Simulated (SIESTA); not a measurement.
The system is CuO (Tenorite).

```
CELL_PARAMETERS angstrom
2.34185 -1.71130 0.00000
2.34185 1.71130 0.00000
-0.85003 0.00000 5.05787
ATOMIC_POSITIONS crystal
Cu 0.50000 0.00000 0.50000
Cu 0.00000 0.50000 0.00000
O 0.41840 0.58160 0.75000
O 0.58160 0.41840 0.25000
```

Base run:

```yaml
Program: SIESTA 5.4.2
Functional: BLYP
Potentials_or_basis: PseudoDojo 0.4 standard (PBE files)
Basis: DZP (energy shift 0.003 Ry; two zetas on semicore shells)
Grid_cutoff: 800 Ry
Energy_shift: 0.003 Ry
k_mesh: 10 × 10 × 5
Occupations: fermi-dirac, width 0.05 eV
Spin: no spin polarisation
```

Its results: band gap on the k mesh none (metal or under the smearing width); pressure 13.6 GPa; largest force 0.076 eV/Å.

**Question.** The run is repeated on the same cell with these changes: functional from BLYP to RPBE. What comes out?

**Answer.** Band gap on the k mesh none (metal or under the smearing width); pressure 12.5 GPa; largest force 0.007 eV/Å.

Caveats: short orbitals over semicore shells can move pressures by several GPa; the potentials were made for another functional, which shifts forces and pressure; the basis of atomic orbitals isn't converged, which shifts pressures, moduli and gaps; the run has no spin polarisation; semilocal functionals often make such compounds metallic where correlation or magnetic order opens a gap, which also shifts bond lengths.

Wall times with 4 atoms in the input: RPBE band structure, 44 s; BLYP band structure, 46 s. They ran on one thread of Intel Xeon 6975P-C (Granite Rapids). Each time covers all that its run computed. The hosts were shared, so the times are rough.
